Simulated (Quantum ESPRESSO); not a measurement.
# Pa (I4/mmm) in Quantum ESPRESSO: further runs

One crystal, Pa, is run at these levels: PBE; tasks: phonons.

Program: Quantum ESPRESSO 7.5. These are calculated values, not measurements. Logs are shortened: lines on timing, memory, paths and dates and some standing lists are left out, and cuts for length are marked.

### 1 The crystal as given

Symmetry: I4/mmm, No. 139, tetragonal system. Conventional cell: a = 3.925 Å, b = 3.925 Å, c = 3.238 Å, α = 90.00°, β = 90.00°, γ = 90.00°. Around Pa (site symmetry 4/mmm) lie 10 Pa at 3.21 to 3.24 Å.

### 2 Phonons, PBE

pw.in reads:

```
&CONTROL
  calculation = 'scf'
  prefix = 'pwscf'
  outdir = './tmp'
  pseudo_dir = './pseudo'
  tprnfor = .true.
  tstress = .true.
  disk_io = 'low'
/
&SYSTEM
  ibrav = 0
  celldm(1) = 8
  nat = 1
  ntyp = 1
  ecutwfc = 82
  nbnd = 18
  occupations = 'smearing'
  smearing = 'mv'
  degauss = 0.01469973
/
&ELECTRONS
  conv_thr = 2d-10
  electron_maxstep = 120
  mixing_beta = 0.5
/
ATOMIC_SPECIES
Pa   231.0359 Pa.upf
CELL_PARAMETERS alat
 -0.4635734399473   0.4635734399473   0.3824333244711
  0.4635734399473  -0.4635734399473   0.3824333244711
  0.4635734399473   0.4635734399473  -0.3824333244711
ATOMIC_POSITIONS crystal
Pa     0.0000000000    0.0000000000    0.0000000000
K_POINTS automatic
9 9 9 0 0 0
```

scf2.in reads:

```
&CONTROL
  calculation = 'scf'
  prefix = 'pwscf'
  outdir = './tmp'
  pseudo_dir = './pseudo'
  tprnfor = .true.
  tstress = .true.
  disk_io = 'low'
/
&SYSTEM
  ibrav = 0
  celldm(1) = 8
  nat = 1
  ntyp = 1
  ecutwfc = 82
  nbnd = 18
  occupations = 'smearing'
  smearing = 'mv'
  degauss = 0.01469973
/
&ELECTRONS
  conv_thr = 1d-13
  electron_maxstep = 120
  mixing_beta = 0.5
  startingpot = 'file'
  startingwfc = 'file'
/
ATOMIC_SPECIES
Pa   231.0359 Pa.upf
CELL_PARAMETERS alat
 -0.4635734399473   0.4635734399473   0.3824333244711
  0.4635734399473  -0.4635734399473   0.3824333244711
  0.4635734399473   0.4635734399473  -0.3824333244711
ATOMIC_POSITIONS crystal
Pa     0.0000000000    0.0000000000    0.0000000000
K_POINTS automatic
9 9 9 0 0 0
```

ph.in reads:

```
phonons of Pa
&INPUTPH
  prefix = 'pwscf'
  outdir = './tmp'
  tr2_ph = 1d-18
  fildyn = 'dyn'
  niter_ph = 90
  alpha_mix(1) = 0.4
/
-0.0000000000 -0.0000000000 1.0986048715
```

Potentials or basis: unnamed-code NC SR PBE actinides with PseudoDojo.

On the command line:

```bash
$ OMP_NUM_THREADS=1 mpirun -n 4 pw.x -nk 4 -in pw.in > pw.out
$ OMP_NUM_THREADS=1 mpirun -n 4 pw.x -nk 4 -in scf2.in > scf2.out
$ OMP_NUM_THREADS=1 mpirun -n 4 ph.x -nk 4 -in ph.in > ph.out
```

pw.out:

```text
[... set-up lines left out ...]
     Self-consistent Calculation

     iteration #  1     ecut=    82.00 Ry     beta= 0.50
     Davidson diagonalization with overlap
     ethr =  1.00E-02,  avg # of iterations =  2.0

     total energy              =    -386.51985656 Ry
     estimated scf accuracy    <       0.41575143 Ry

     iteration #  2     ecut=    82.00 Ry     beta= 0.50
     Davidson diagonalization with overlap
     ethr =  1.81E-03,  avg # of iterations =  3.1

     total energy              =    -386.62353015 Ry
     estimated scf accuracy    <       0.02251011 Ry

     iteration #  3     ecut=    82.00 Ry     beta= 0.50
     Davidson diagonalization with overlap
     ethr =  9.79E-05,  avg # of iterations =  4.6

     total energy              =    -386.63096216 Ry
     estimated scf accuracy    <       0.00075998 Ry

     iteration #  4     ecut=    82.00 Ry     beta= 0.50
     Davidson diagonalization with overlap
     c_bands:  1 eigenvalues not converged
     ethr =  3.30E-06,  avg # of iterations =  5.4

     total energy              =    -386.63110885 Ry
     estimated scf accuracy    <       0.00006034 Ry

     iteration #  5     ecut=    82.00 Ry     beta= 0.50
     Davidson diagonalization with overlap
     c_bands:  1 eigenvalues not converged
     ethr =  2.62E-07,  avg # of iterations =  3.6

     total energy              =    -386.63112287 Ry
     estimated scf accuracy    <       0.00000311 Ry

     iteration #  6     ecut=    82.00 Ry     beta= 0.50
     Davidson diagonalization with overlap
     ethr =  1.35E-08,  avg # of iterations =  4.0

     total energy              =    -386.63112353 Ry
     estimated scf accuracy    <       0.00000240 Ry

     iteration #  7     ecut=    82.00 Ry     beta= 0.50
     Davidson diagonalization with overlap
     ethr =  1.04E-08,  avg # of iterations =  2.7

     total energy              =    -386.63112396 Ry
     estimated scf accuracy    <       0.00000001 Ry

     iteration #  8     ecut=    82.00 Ry     beta= 0.50
     Davidson diagonalization with overlap
     ethr =  6.20E-11,  avg # of iterations =  6.0

     total energy              =    -386.63112399 Ry
     estimated scf accuracy    <          9.1E-10 Ry

     iteration #  9     ecut=    82.00 Ry     beta= 0.50
     Davidson diagonalization with overlap
     ethr =  3.95E-12,  avg # of iterations =  3.8

     total energy              =    -386.63112399 Ry
     estimated scf accuracy    <          7.8E-10 Ry

     iteration # 10     ecut=    82.00 Ry     beta= 0.50
     Davidson diagonalization with overlap
     ethr =  3.38E-12,  avg # of iterations =  3.2

     End of self-consistent calculation

          k = 0.0000 0.0000 0.0000 (  2137 PWs)   bands (ev):

   -65.3573 -65.2896 -65.2754 -65.2754 -65.2595 -17.6350   7.8184   7.8184
     8.2960  19.7031  23.9959  23.9959  24.2067  24.9281  26.2129  26.2129
    27.1419  27.1609

          k = 0.1198 0.1198 0.0000 (  2111 PWs)   bands (ev):

   -65.3574 -65.2893 -65.2754 -65.2749 -65.2596 -17.5889   7.2441   7.8463
     8.1915  20.3634  23.6962  23.9780  24.6795  24.9678  26.1978  26.2413
    26.4136  27.2181

          k = 0.2397 0.2397 0.0000 (  2111 PWs)   bands (ev):

   -65.3576 -65.2884 -65.2755 -65.2738 -65.2597 -17.4698   6.0119   7.9170
     7.9364  21.3026  23.9272  23.9371  25.0849  25.1526  25.8897  26.2163
    26.8210  27.0180

          k = 0.3595 0.3595 0.0000 (  2109 PWs)   bands (ev):

   -65.3579 -65.2875 -65.2756 -65.2725 -65.2599 -17.3300   4.8491   7.6613
     7.9979  21.4172  23.9001  24.4511  25.2698  25.6229  25.6536  26.3610
    26.5881  27.2889

          k = 0.4794 0.4794 0.0000 (  2100 PWs)   bands (ev):

   -65.3581 -65.2869 -65.2757 -65.2717 -65.2601 -17.2360   4.1774   7.4894
     8.0509  21.3094  23.8821  24.5642  25.4718  25.5134  26.2056  26.2383
    26.5714  27.1614
[... 207 lines left out ...]
   -65.3583 -65.2866 -65.2739 -65.2737 -65.2571 -17.0274   4.5329   6.2109
     6.9369  22.0725  22.9230  24.0070  24.8679  25.1847  26.1263  26.5248
    26.7510  27.1596

          k = 0.0000 0.5992-0.4358 (  2115 PWs)   bands (ev):

   -65.3582 -65.2869 -65.2739 -65.2735 -65.2577 -17.0748   4.4803   6.4024
     7.2046  21.5381  23.0643  24.1906  24.9938  25.3149  26.1991  26.3928
    26.4725  26.9693

          k =-0.9587-0.3595-0.4358 (  2115 PWs)   bands (ev):

   -65.3584 -65.2864 -65.2738 -65.2732 -65.2578 -17.0179   4.5779   5.9252
     7.0214  21.9971  23.2611  24.1548  24.8680  25.3059  26.1510  26.5003
    26.5858  27.1713

          k =-0.8389-0.2397-0.4358 (  2108 PWs)   bands (ev):

   -65.3585 -65.2861 -65.2737 -65.2731 -65.2579 -16.9953   4.8234   5.4618
     7.0049  22.3912  22.8031  24.7135  24.9922  25.2330  26.0127  26.5994
    26.7326  26.9871

          k =-0.0000 0.4794-0.2905 (  2116 PWs)   bands (ev):

   -65.3580 -65.2874 -65.2741 -65.2738 -65.2587 -17.2235   5.2630   6.6029
     7.4417  22.0563  23.4214  24.2935  24.7658  25.3484  26.0601  26.1179
    26.1811  27.0501

          k = 0.1198 0.5992-0.2905 (  2104 PWs)   bands (ev):

   -65.3583 -65.2866 -65.2741 -65.2730 -65.2588 -17.1204   4.9672   6.1252
     7.2483  22.3252  23.6834  24.2283  24.4753  25.4415  26.0853  26.2532
    26.4390  27.3762

          k =-0.8389-0.3595-0.2905 (  2115 PWs)   bands (ev):

   -65.3584 -65.2861 -65.2741 -65.2724 -65.2590 -17.0518   4.8578   5.6549
     7.2225  22.6577  23.3126  23.9347  25.0429  25.6710  26.0500  26.3639
    26.6545  27.0288

          k = 0.0000 0.3595-0.1453 (  2111 PWs)   bands (ev):

   -65.3577 -65.2882 -65.2745 -65.2744 -65.2594 -17.4084   6.3227   6.9962
     7.7751  22.4184  23.2438  23.7581  25.0704  25.3081  25.6208  26.0109
    26.1803  27.0223

          k = 0.1198 0.4794-0.1453 (  2110 PWs)   bands (ev):

   -65.3580 -65.2873 -65.2746 -65.2733 -65.2596 -17.2823   5.4765   6.7991
     7.5437  22.8649  22.9789  24.3900  24.8829  25.5028  25.7424  25.8641
    26.3693  27.2443

          k = 0.2397 0.5992-0.1453 (  2113 PWs)   bands (ev):

   -65.3583 -65.2865 -65.2746 -65.2722 -65.2598 -17.1681   4.6991   6.6765
     7.4507  22.6649  23.0915  24.0793  25.2439  25.5957  26.0259  26.0833
    26.5625  26.9954

          k =-0.7191-0.3595-0.1453 (  2125 PWs)   bands (ev):

   -65.3584 -65.2861 -65.2747 -65.2718 -65.2599 -17.1221   4.4063   6.6083
     7.4454  22.5710  23.3233  23.6778  25.2442  25.8325  26.1432  26.3050
    26.4234  27.0395

          k =-0.0000 0.2397-0.0000 (  2103 PWs)   bands (ev):

   -65.3575 -65.2889 -65.2750 -65.2750 -65.2596 -17.5435   7.1560   7.4216
     8.0858  21.0606  23.5546  23.8181  25.0223  25.0281  25.8373  26.2250
    26.5602  26.6522

          k = 0.1198 0.3595-0.0000 (  2100 PWs)   bands (ev):

   -65.3577 -65.2881 -65.2750 -65.2738 -65.2598 -17.4262   6.0586   7.4236
     7.8280  22.0215  23.2991  24.2782  25.1670  25.2168  25.7716  25.8040
    26.4459  27.1889

          k = 0.2397 0.4794-0.0000 (  2108 PWs)   bands (ev):

   -65.3580 -65.2872 -65.2751 -65.2725 -65.2600 -17.2885   4.9287   7.5314
     7.5502  21.9568  23.4133  24.5765  25.3132  25.5518  25.6049  26.1910
    26.3560  27.2873

          k = 0.3595 0.5992-0.0000 (  2122 PWs)   bands (ev):

   -65.3582 -65.2865 -65.2752 -65.2717 -65.2601 -17.1960   4.2715   7.3769
     7.6053  21.7667  23.6218  24.2473  25.2859  25.6353  26.1567  26.2574
    26.4326  27.5070

          k = 0.4794 0.4794 0.5811 (  2100 PWs)   bands (ev):

   -65.3581 -65.2868 -65.2745 -65.2738 -65.2570 -17.0513   4.9927   5.9093
     6.4099  23.9319  24.2872  25.0333  25.3294  25.5591  25.6277  26.0432
    26.4728  26.7528

          k =-0.0000-0.0000 0.5811 (  2105 PWs)   bands (ev):
[... 13 lines left out ...]
   -65.3586 -65.2858 -65.2734 -65.2732 -65.2579 -16.9679   4.6898   5.9607
     6.4516  21.9759  23.6111  23.9200  24.7269  25.1586  26.1017  26.5460
    26.7773  27.3328

          k = 0.1198-0.1198 0.8716 (  2122 PWs)   bands (ev):

   -65.3586 -65.2856 -65.2733 -65.2731 -65.2580 -16.9481   4.9135   5.6912
     6.3167  21.7708  23.6097  24.6243  24.7626  24.9497  25.9237  26.6198
    26.7934  27.0719

          k = 0.0000 0.7191-0.2905 (  2106 PWs)   bands (ev):

   -65.3586 -65.2859 -65.2732 -65.2730 -65.2590 -17.0251   4.9170   5.8759
     6.7396  22.1706  23.6963  24.1355  24.1524  25.3477  26.2269  26.3400
    26.5168  27.2812

          k =-0.9587-0.2397-0.2905 (  2112 PWs)   bands (ev):

   -65.3587 -65.2853 -65.2731 -65.2725 -65.2591 -16.9618   5.0310   5.4435
     6.5508  21.8207  23.3675  23.9898  24.8387  25.3907  26.0073  26.5413
    26.6988  26.8721

          k =-0.0000 0.5992-0.1453 (  2111 PWs)   bands (ev):

   -65.3583 -65.2864 -65.2734 -65.2733 -65.2598 -17.1629   5.4295   6.0829
     7.1817  22.3270  23.5284  24.4049  24.5436  25.3397  25.9841  26.0241
    26.3478  27.1011

          k = 0.1198 0.7191-0.1453 (  2107 PWs)   bands (ev):

   -65.3586 -65.2856 -65.2734 -65.2723 -65.2600 -17.0550   4.9450   5.9304
     6.9462  22.0630  22.7830  24.2316  25.0499  25.4248  26.0171  26.2547
    26.4871  26.8679

          k =-0.8389-0.2397-0.1453 (  2117 PWs)   bands (ev):

   -65.3587 -65.2852 -65.2734 -65.2719 -65.2601 -17.0116   4.6998   5.9188
     6.8834  22.1650  22.2538  24.1448  25.0819  25.7500  25.8552  26.5107
    26.5207  26.6773

          k = 0.0000 0.4794-0.0000 (  2115 PWs)   bands (ev):

   -65.3580 -65.2873 -65.2739 -65.2739 -65.2600 -17.3135   6.0101   6.5128
     7.5640  22.4620  23.5921  24.3412  25.0071  25.3652  25.4751  25.7044
    26.2898  27.1782

          k = 0.1198 0.5992-0.0000 (  2107 PWs)   bands (ev):

   -65.3583 -65.2863 -65.2740 -65.2726 -65.2602 -17.1815   5.1329   6.4987
     7.2804  22.0608  23.4161  24.3641  25.2240  25.4646  25.5805  26.0227
    26.3175  27.0542

          k = 0.2397 0.7191-0.0000 (  2117 PWs)   bands (ev):
[... 7 lines left out ...]
   -65.3587 -65.2853 -65.2731 -65.2731 -65.2580 -16.9294   5.1895   5.7860
     5.7860  21.3841  24.5217  24.6122  24.8561  24.8561  25.4647  26.6254
    26.6254  27.2284

          k =-0.0000-0.1198 1.0169 (  2101 PWs)   bands (ev):

   -65.3589 -65.2847 -65.2726 -65.2725 -65.2593 -16.9022   5.1890   5.4288
     5.9621  21.0262  23.2545  24.6221  24.9124  25.2616  25.7612  26.5980
    26.6904  26.9077

          k = 0.0000 0.8389-0.1453 (  2106 PWs)   bands (ev):

   -65.3589 -65.2847 -65.2724 -65.2723 -65.2602 -16.9530   5.1001   5.3625
     6.5868  21.2727  22.0398  24.7885  25.0936  25.3281  25.9064  26.4369
    26.6416  26.7616

          k =-0.9587-0.1198-0.1453 (  2103 PWs)   bands (ev):

   -65.3590 -65.2844 -65.2724 -65.2720 -65.2603 -16.9120   4.9790   5.3253
     6.4654  20.9118  21.8168  24.7740  25.1591  25.4979  25.7902  26.5965
    26.6314  26.7280

          k =-0.0000 0.7191-0.0000 (  2117 PWs)   bands (ev):

   -65.3587 -65.2854 -65.2727 -65.2727 -65.2604 -17.0564   5.2663   5.6068
     6.9913  21.5169  22.4663  25.0532  25.0619  25.3254  25.6860  26.1970
    26.4469  26.8800

          k = 0.1198 0.8389-0.0000 (  2114 PWs)   bands (ev):

   -65.3589 -65.2847 -65.2728 -65.2719 -65.2606 -16.9726   4.8251   5.6293
     6.8115  21.2991  21.6120  24.9541  25.0388  25.5990  25.7371  26.4439
    26.5799  26.7059

          k =-0.0000-0.0000 1.1621 (  2108 PWs)   bands (ev):

   -65.3592 -65.2841 -65.2720 -65.2720 -65.2604 -16.8719   5.0955   5.0955
     6.3149  20.4447  21.6543  24.8088  25.4170  25.4170  25.6871  26.6312
    26.6312  26.8090

          k = 0.0000 0.9587-0.0000 (  2098 PWs)   bands (ev):

   -65.3592 -65.2841 -65.2719 -65.2719 -65.2607 -16.8921   5.0202   5.0710
     6.6299  20.5556  21.1193  24.8742  25.4217  25.4563  25.7547  26.5743
    26.6573  26.7210

     the Fermi energy is    24.3043 ev

!    total energy              =    -386.63112399 Ry
     estimated scf accuracy    <          8.3E-11 Ry
     smearing contrib. (-TS)   =      -0.00043838 Ry
     internal energy E=F+TS    =    -386.63068560 Ry

     The total energy is F=E-TS. E is the sum of the following terms:
     one-electron contribution =    -139.29046152 Ry
     hartree contribution      =      70.64667168 Ry
     xc contribution           =     -41.65694308 Ry
     ewald contribution        =    -276.32995269 Ry

     convergence has been achieved in  10 iterations

     Forces acting on atoms (cartesian axes, Ry/au):

     atom    1 type  1   force =     0.00000000    0.00000000    0.00000000

     Total force =     0.000000     Total SCF correction =     0.000000

     Computing stress (Cartesian axis) and pressure

          total   stress  (Ry/bohr**3)                   (kbar)     P=       -0.09
   0.00003161  -0.00000000   0.00000000            4.65       -0.00        0.00
   0.00000000   0.00003161   0.00000000            0.00        4.65        0.00
  -0.00000000   0.00000000  -0.00006509           -0.00        0.00       -9.57

=------------------------------------------------------------------------------=
   JOB DONE.
=------------------------------------------------------------------------------=
```

It took 7.5 min on 4 MPI ranks of AMD EPYC 7R43 (Zen 3), shared host; peak memory 0.32 GiB.

What came out:

```
Free energy                                 : -5260.3844 eV
Pressure after relaxing                     : 0.0 GPa
Band gap on the k mesh                      : none (metal or under the smearing width)
Highest phonon frequency at the q point run : -201 cm⁻¹
Most unstable mode                          : 244i cm⁻¹
```

Phonon frequencies in cm⁻¹ (negative: imaginary):
```
               q point     frequencies
(0.420, 0.420, -0.420)  -244 -201 -201
```

Phonon modes at q = (0.420, 0.420, -0.420) in reciprocal lattice units:
```tsv
mode	symmetry	cm⁻¹
1	A_1	-244
2	E	-201
3	E	-201
```

Caveat: the mesh is thin for the phonons of a metal; some modes are imaginary; the q point doesn't lie on the k mesh, which can shift a metal's frequencies strongly unless the mesh is converged; spin-orbit coupling is left out, which moves the levels of the heavy elements.

(Continued in part 2 of 2.)
